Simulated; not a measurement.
# Ta (Im-3m): settings compared, part 3 of 3

**6. Single point, r2SCAN+rVV10, 17.29 Å³/atom (volume scaled by 0.96)**

File input.yaml:

```yaml
crystal:
  lattice:
    - [-1.6289626696, 1.6289626696, 1.6289626696]
    - [1.6289626696, -1.6289626696, 1.6289626696]
    - [1.6289626696, 1.6289626696, -1.6289626696]
  atoms:
    - { symbol: Ta, position: [0.0, 0.0, 0.0] }
hamiltonian:
  xc: r2scan
  pseudopotentials: { kind: paw }
  dispersion: rvv10
kpoints:
  mp_grid: { grid: [11, 11, 11] }
scf:
  occupations: { method: cold, width: 0.05 }
output:
  forces: true
  stress: true
  eigenvalues: true
  write_density: true
  write_potential: true
  elf: true
  volumetric_format: npy
```

Potentials or basis: built-in PAW.

On the command line:

```
> dft run input.yaml --threads 1 --pin off --max-ram 2560MiB --backend cpu --events-out ev --progress --plain --runs-dir out
```

Run time: 3.8 s. Hardware: 1 thread of Intel Xeon Platinum 8259CL at 2.50GHz (Skylake/Cascade Lake), shared host; peak memory 0.41 GiB.

It converged, with:

```
Free energy            : -9941.5345 eV
Pressure               : 6.3 GPa
Band gap on the k mesh : none (metal or under the smearing width)
```

Caveat: pairwise dispersion overbinds metals, which lowers pressure and volume; the PAW data sets come from PBE, with cores solved anew for the run's functional, which leaves a small shift of forces and pressure.

**7. Single point, r2SCAN+rVV10, 17.65 Å³/atom (volume scaled by 0.98)**

Changes to input.yaml since step 6:

```diff
@@ -2,5 +2,5 @@
   lattice:
-    - [-1.6289626696, 1.6289626696, 1.6289626696]
-    - [1.6289626696, -1.6289626696, 1.6289626696]
-    - [1.6289626696, 1.6289626696, -1.6289626696]
+    - [-1.64019725, 1.64019725, 1.64019725]
+    - [1.64019725, -1.64019725, 1.64019725]
+    - [1.64019725, 1.64019725, -1.64019725]
   atoms:
```

On the command line:

```
> dft run input.yaml --threads 1 --pin off --max-ram 2560MiB --backend cpu --events-out ev --progress --plain --runs-dir out
```

Run time: 3.6 s. Hardware: 1 thread of Intel Xeon Platinum 8259CL at 2.50GHz (Skylake/Cascade Lake), shared host; peak memory 0.4 GiB.

Results (log left out):

* Free energy: -9941.5436 eV
* Pressure: 2.0 GPa
* Band gap on the k mesh: none (metal or under the smearing width)

Caveat: pairwise dispersion overbinds metals, which lowers pressure and volume; the PAW data sets come from PBE, with cores solved anew for the run's functional, which leaves a small shift of forces and pressure.

**8. Single point, r2SCAN+rVV10, 18.01 Å³/atom**

File input.yaml:

```yaml
crystal:
  lattice:
    - [-1.65128, 1.65128, 1.65128]
    - [1.65128, -1.65128, 1.65128]
    - [1.65128, 1.65128, -1.65128]
  atoms:
    - { symbol: Ta, position: [0.0, 0.0, 0.0] }
hamiltonian:
  xc: r2scan
  pseudopotentials: { kind: paw }
  dispersion: rvv10
kpoints:
  mp_grid: { grid: [11, 11, 11] }
scf:
  occupations: { method: cold, width: 0.05 }
output:
  forces: true
  stress: true
  eigenvalues: true
```

On the command line:

```
> dft run input.yaml --threads 1 --pin off --max-ram 2560MiB --backend cpu --events-out ev --progress --plain --runs-dir out
```

It took 3 s on 1 thread of Intel Xeon Platinum 8259CL at 2.50GHz (Skylake/Cascade Lake), shared host; peak memory 0.41 GiB.

The run converged. Its results:

```yaml
Free_energy: -9941.5437 eV
Pressure: -1.9 GPa
Band_gap_on_the_k_mesh: none (metal or under the smearing width)
```

Caveat: pairwise dispersion overbinds metals, which lowers pressure and volume; the PAW data sets come from PBE, with cores solved anew for the run's functional, which leaves a small shift of forces and pressure.

**9. Single point, r2SCAN+rVV10, 18.37 Å³/atom (volume scaled by 1.02)**

Changes to input.yaml since step 8:

```diff
@@ -2,5 +2,5 @@
   lattice:
-    - [-1.65128, 1.65128, 1.65128]
-    - [1.65128, -1.65128, 1.65128]
-    - [1.65128, 1.65128, -1.65128]
+    - [-1.6622159478, 1.6622159478, 1.6622159478]
+    - [1.6622159478, -1.6622159478, 1.6622159478]
+    - [1.6622159478, 1.6622159478, -1.6622159478]
   atoms:
```

Potentials or basis: built-in PAW.

On the command line:

```
> dft run input.yaml --threads 1 --pin off --max-ram 2560MiB --backend cpu --events-out ev --progress --plain --runs-dir out
```

Wall time 3 s (1 thread of Intel Xeon Platinum 8259CL at 2.50GHz (Skylake/Cascade Lake), shared host); peak memory 0.4 GiB.

The run converged. Its results:

```
Free energy            : -9941.5351 eV
Pressure               : -5.6 GPa
Band gap on the k mesh : none (metal or under the smearing width)
```

Caveat: pairwise dispersion overbinds metals, which lowers pressure and volume; the PAW data sets come from PBE, with cores solved anew for the run's functional, which leaves a small shift of forces and pressure.

**10. Single point, r2SCAN+rVV10, 18.73 Å³/atom (volume scaled by 1.04)**

Changes to input.yaml since step 9:

```diff
@@ -2,5 +2,5 @@
   lattice:
-    - [-1.6622159478, 1.6622159478, 1.6622159478]
-    - [1.6622159478, -1.6622159478, 1.6622159478]
-    - [1.6622159478, 1.6622159478, -1.6622159478]
+    - [-1.6730098603, 1.6730098603, 1.6730098603]
+    - [1.6730098603, -1.6730098603, 1.6730098603]
+    - [1.6730098603, 1.6730098603, -1.6730098603]
   atoms:
```

On the command line:

```
> dft run input.yaml --threads 1 --pin off --max-ram 2560MiB --backend cpu --events-out ev --progress --plain --runs-dir out
```

It took 3.1 s on 1 thread of Intel Xeon Platinum 8259CL at 2.50GHz (Skylake/Cascade Lake), shared host; peak memory 0.4 GiB.

Results (log left out):

- Free energy: -9941.5184 eV
- Pressure: -9.3 GPa
- Band gap on the k mesh: none (metal or under the smearing width)

Caveat: pairwise dispersion overbinds metals, which lowers pressure and volume; the PAW data sets come from PBE, with cores solved anew for the run's functional, which leaves a small shift of forces and pressure.

**11. Single point, r2SCAN+rVV10, 19.09 Å³/atom (volume scaled by 1.06)**

Changes to input.yaml since step 10:

```diff
@@ -2,5 +2,5 @@
   lattice:
-    - [-1.6730098603, 1.6730098603, 1.6730098603]
-    - [1.6730098603, -1.6730098603, 1.6730098603]
-    - [1.6730098603, 1.6730098603, -1.6730098603]
+    - [-1.6836662614, 1.6836662614, 1.6836662614]
+    - [1.6836662614, -1.6836662614, 1.6836662614]
+    - [1.6836662614, 1.6836662614, -1.6836662614]
   atoms:
```

On the command line:

```
> dft run input.yaml --threads 1 --pin off --max-ram 2560MiB --backend cpu --events-out ev --progress --plain --runs-dir out
```

Run time: 3 s. Hardware: 1 thread of Intel Xeon Platinum 8259CL at 2.50GHz (Skylake/Cascade Lake), shared host; peak memory 0.4 GiB.

The run converged. Its results:

```yaml
Free_energy: -9941.4940 eV
Pressure: -12.3 GPa
Band_gap_on_the_k_mesh: none (metal or under the smearing width)
```

Caveat: pairwise dispersion overbinds metals, which lowers pressure and volume; the PAW data sets come from PBE, with cores solved anew for the run's functional, which leaves a small shift of forces and pressure.

**12. Equation of state, r2SCAN+rVV10**

Potentials or basis: built-in PAW.

This step only gathers the single runs of the series.

What came out:

| Quantity | Value |
| --- | --- |
| Equilibrium volume | 17.83 Å³/atom |
| Bulk modulus | 200 GPa |
| Pressure derivative of the bulk modulus | 2.8 (rough: it moves with the points fitted) |

Energy against volume, from the lowest point:
| volume (Å³/atom) | energy (meV/atom) |
| --- | --- |
| 16.930 | 29.09 |
| 17.290 | 9.19 |
| 17.650 | 0.03 |
| 18.010 | 0.00 |
| 18.371 | 8.51 |
| 18.731 | 25.25 |
| 19.091 | 49.66 |

Caveat: the fit is doubtful: noisy points or a state that changes with volume; the PAW data sets were made with another functional, which shifts forces and pressure a little. Spin-orbit coupling is left out, which matters for the levels of Ta.

**13. The runs side by side**

| task | level | potentials or basis | spin | U | cutoff (eV) | smearing | hubbard projectors | double counting | other keys | gap on the mesh (eV) | pressure (GPa) |
| --- | --- | --- | --- | --- | --- | --- | --- | --- | --- | --- | --- |
| density of states | PBEsol | built-in PAW | SOC, no magnetisation | - | 420 | gaussian 0.025 eV | - | - | - | none | -4.9 |
| electric field gradients | LDA+D3(BJ)+U | built-in PAW earlier set | off | Ta d U = 4.5 eV | 520 | methfessel-paxton 0.15 eV | all-electron-ortho-atomic | fll (the default) | hamiltonian.dispersion = d3bj; … | none | -10.6 |
| equation of state | r2SCAN+rVV10 | built-in PAW | off | - | 500 | cold 0.05 eV | - | - | - | - | - |

Alike in all rows: cell as given; k mesh 11 × 11 × 11.

Caveats: the PAW data sets come from PBE, with cores solved anew for the run's functional, which leaves a small shift of forces and pressure (some runs); U without spin polarisation on a metal has little footing (some runs); pairwise dispersion overbinds metals, which lowers pressure and volume (some runs); the U is typed as a test and isn't derived for this compound (some runs); the dispersion damping was fitted for another functional or another form of the correction (some runs); the fit is doubtful: noisy points or a state that changes with volume (some runs); the PAW data sets were made with another functional, which shifts forces and pressure a little (some runs).

Absolute energies hang on the potentials; compare differences alone.

**14. Comparison with measurements**

Step 12. A measured bulk modulus of Ta is 194 GPa (quoted in “Refinement of the equation of state of tantalum”, 2004, arxiv:cond-mat/0403080); the calculated 200 GPa misses it by +2.9 %. The fit is for a static lattice scaled at fixed shape and fixed fractional positions.
